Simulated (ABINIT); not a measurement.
Runs of ABINIT 10.8.3 (patched build) on YSi. Symmetry: Cmcm, No. 63, orthorhombic system. The conventional cell has a = 4.287 Å, b = 10.568 Å, c = 3.834 Å, α = 90.00°, β = 90.00°, γ = 90.00°. Around Y (site symmetry m2m) lie 7 Si at 2.96 to 3.13 Å. Si (site symmetry m2m) has 2 Si at 2.49 Å as nearest neighbours. The cell is a database's computed one.

```csv
task,level,potentials or basis,cutoff (eV),fine-grid cutoff,gap on the mesh (eV),pressure (GPa),largest force (eV/Å)
positron lifetime,LDA,JTH PAW LDA v2.0,327,653.073 eV,none,-,0.11
single point,PBEsol,PseudoDojo NC SR PBEsol v0.4 stringent,816,-,none,(a),0.08
single point,LDA,PseudoDojo NC SR LDA v0.4 stringent,816,-,none,-5.3,0.11
single point,PBEsol,PseudoDojo NC SR PBEsol v0.4.1 standard,980,-,none,-2.7,0.08
```

Alike in all rows: no spin polarisation; cell as given; k mesh 5 × 5 × 5; smearing fermi-dirac 0.05 eV.

**Question.** Estimate the missing entries.

**Answer.** (a) -3.1.

Caveats: the cutoff is short for stress, so the pressure is rough (some runs); the PAW basis is incomplete for the positron (some runs).

A k mesh can miss the band edges, and the runs leave out spin-orbit coupling on Y.

A gap of «none» marks a metal or a gap under the smearing width.

Cost: 4 timed runs behind this (inputs of 4 atoms) took 34 s to 2.1 min of wall time each, on one thread of Arm Neoverse V1 or Intel Xeon Platinum 8259CL (Skylake/Cascade Lake). Among them: PBEsol single point (2 runs), 95 s to 2.1 min each; LDA single point, 1.9 min. The times give a sense of scale, and aren't a controlled comparison. The hosts were shared with other jobs.
